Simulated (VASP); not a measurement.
# EuGe2 under changes of volume

One of the cells (23.997 Å³/atom); the others are scaled copies at fixed shape and fractional positions:

```xyz
3
Lattice="4.3871 0.0000 0.0000 -2.1936 3.7994 0.0000 0.0000 0.0000 4.3190" Properties=species:S:1:pos:R:3 pbc="T T T"
Eu    0.0000    0.0000    0.0000
Ge    0.0000    2.5329    2.0916
Ge    2.1936    1.2665    2.2275
```

The cell comes from a database or a generator and needn't be the stable form of this composition.

```yaml
Program: VASP 6.6.1
Functional: PBE
Potentials_or_basis: VASP PAW PBE potentials, release 64 (Eu, Ge_d)
Cutoff: 520 eV
k_mesh: 7 × 7 × 6
Occupations: fermi-dirac, width 0.05 eV
Spin: collinear spin, ferromagnetic start
Starting_moments: "[7.0, 0.0, 0.0] μB"
```

```tsv
volume (Å³/atom)	energy over the lowest point (meV/atom)	pressure (GPa)	largest force (eV/Å)
22.115	20.08	4.1	0.031
22.585	9.92	2.8	0.021
23.056	3.43	1.6	0.012
23.997	0.00	-0.4	0.005
24.467	?	?	?
24.938	6.99	-2.0	0.023
```

What does the run at 24.467 Å³/atom give?

Energy over the lowest point 2.33 meV/atom; pressure -1.3 GPa; largest force 0.014 eV/Å.

Worked out: A Birch-Murnaghan fit of order 3 (a polynomial in V^(-2/3)) to the other rows has its minimum at 23.80 Å³/atom with B0 = V·E''(V) = 47 GPa and B' = 5.0 at fixed shape and positions, which overstates the stiffness. It gives 2.34 meV/atom at 24.467 Å³/atom, against the run's 2.33, and -dE/dV = -1.2 GPa, against -1.3.

Energies are extrapolated to zero smearing.

Caveats: without U or exact exchange the f levels are misplaced, which can close gaps and shift moments and volumes.

Run times: 6 timed runs behind this (PBE equation of state; inputs of 3 atoms) took 3.2 to 4.6 min of wall time each (median 3.9 min), on one MPI rank of Intel Xeon Platinum 8488C (Sapphire Rapids). Launch command: `mpirun -np 1 vasp_std > vasp.out`. The hosts were shared with other jobs.
